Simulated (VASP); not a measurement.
# KZnF₃: how does this run end? (infrared activities and static dielectric tensor)

KZnF₃, Pm-3m (no. 221), 5 atoms in the cell. PBEsol, infrared activities and static dielectric tensor; PAW potentials Zn, K_sv, F (PBE set).

INCAR:
```
SYSTEM = KZnF3
ALGO = Normal
EDIFF = 1E-8
ENCUT = 520
GGA = PS
IBRION = 8
ISMEAR = -1
KPAR = 4
LASPH = .True.
LCHARG = .False.
LEPSILON = .True.
LREAL = .False.
LWAVE = .False.
NELM = 120
NSW = 1
PREC = Accurate
SIGMA = 1.0
```

KPOINTS:
```
Automatic mesh
0
Gamma
  6 6 6
  0 0 0
```

POSCAR:
```
KZnF3
1.0
    4.0573104520      0.0000000000      0.0000000000
    0.0000000000      4.0573104520      0.0000000000
    0.0000000000      0.0000000000      4.0573104520
Zn K F
1 1 3
Direct
    0.5000000000      0.5000000000      0.5000000000
    0.0000000000      0.0000000000      0.0000000000
    0.5000000000      0.0000000000      0.5000000000
    0.0000000000      0.5000000000      0.5000000000
    0.5000000000      0.5000000000      0.0000000000
```

Commands:
```
cat potpaw_PBE.64/Zn/POTCAR potpaw_PBE.64/K_sv/POTCAR potpaw_PBE.64/F/POTCAR > POTCAR
mpirun -np 4 vasp_std > vasp.out
```

## Answer

The run ends normally, but its results are wrong: ion-clamped dielectric constant, mean 3.458 in place of 2.404; optical frequencies off by up to 12.6 cm⁻¹; static dielectric constant, mean 10.39 in place of 9.599.

Cause: wide smearing on an insulator.

Changes that mend it:
```
- ISMEAR = -1
- SIGMA = 1.0
+ ISMEAR = 0
+ SIGMA = 0.02
```

The working inputs serve as the yardstick here. Their own meshes and cutoffs needn't be converged.

Time and hardware: 3 timed runs behind this (inputs of 5 atoms) needed 2.9 to 36 min of wall time each, on 4 MPI ranks of Intel Xeon 6975P-C (Granite Rapids). Of these: PBEsol relaxation, 36 min. The hosts were shared with other jobs, which can slow a run.
